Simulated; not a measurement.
**Na2CrO4, one structure, two calculations**

Cell: a computed structure from the Materials Project (it need not be an observed phase), atoms as given.

```cif
data_Na2CrO4
_symmetry_space_group_name_H-M 'Cmcm'
_symmetry_Int_Tables_number 63
_cell_length_a 5.8223
_cell_length_b 9.1233
_cell_length_c 7.0740
_cell_angle_alpha 90.000
_cell_angle_beta 90.000
_cell_angle_gamma 90.000
loop_
_atom_site_label
_atom_site_type_symbol
_atom_site_symmetry_multiplicity
_atom_site_Wyckoff_symbol
_atom_site_fract_x
_atom_site_fract_y
_atom_site_fract_z
Na1 Na 4 c 0.5000 0.3139 0.2500
Na3 Na 4 b 0.5000 0.0000 0.0000
Cr Cr 4 c 0.5000 0.6458 0.2500
O7 O 8 f 0.5000 0.2498 0.5618
O11 O 8 g 0.2311 0.0397 0.2500
```

One atom of each set is listed; the run and its k-mesh use a cell of 14 atoms with edges of 5.41, 5.41, 7.07 Å.

First run. Method: Kohn–Sham DFT, PBE, plane waves and PAW, scalar-relativistic, 420 eV cutoff, Γ-centred 4×4×3 k-points, Fermi–Dirac smearing 0.02 eV.

```csv
site,V_zz (10²¹ V/m²),η
Na1,-1.42,0.44
Na3,0.36,0.77
Cr,0.18,0.77
O7,2.70,0.33
O11,3.04,0.53
```

Second run. The same atoms and settings, except that the functional is r2SCAN and the cutoff is 500 eV.

Task: Given the first result, estimate the second.

Result: 

```csv
site,V_zz,η,change of V_zz
Na1,-1.52,0.47,-0.10
Na3,0.37,0.82,+0.01
Cr,0.15,0.76,-0.03
O7,3.14,0.31,+0.44
O11,3.48,0.47,+0.44
```

The largest change of V_zz is on O11, from 3.04 to 3.48. In per cent, |V_zz| changes by +7 on Na, +14 to +16 on O (all sites that start above 0.5).

For the second run: The largest force is 0.4 eV/Å, so the atoms aren't at the calculated equilibrium and relaxing them would move these values.

Of two timed runs behind this (inputs of 14 atoms), the shorter took 16 s of wall time and the longer 35 s, on one thread of Arm Neoverse V1. Launch command: `dft run input.yaml --threads 1 --pin off --max-ram 2560MiB --backend cpu --events-out ev --progress --plain --runs-dir out`. The hosts were shared, so the times are rough. The program was a development build.
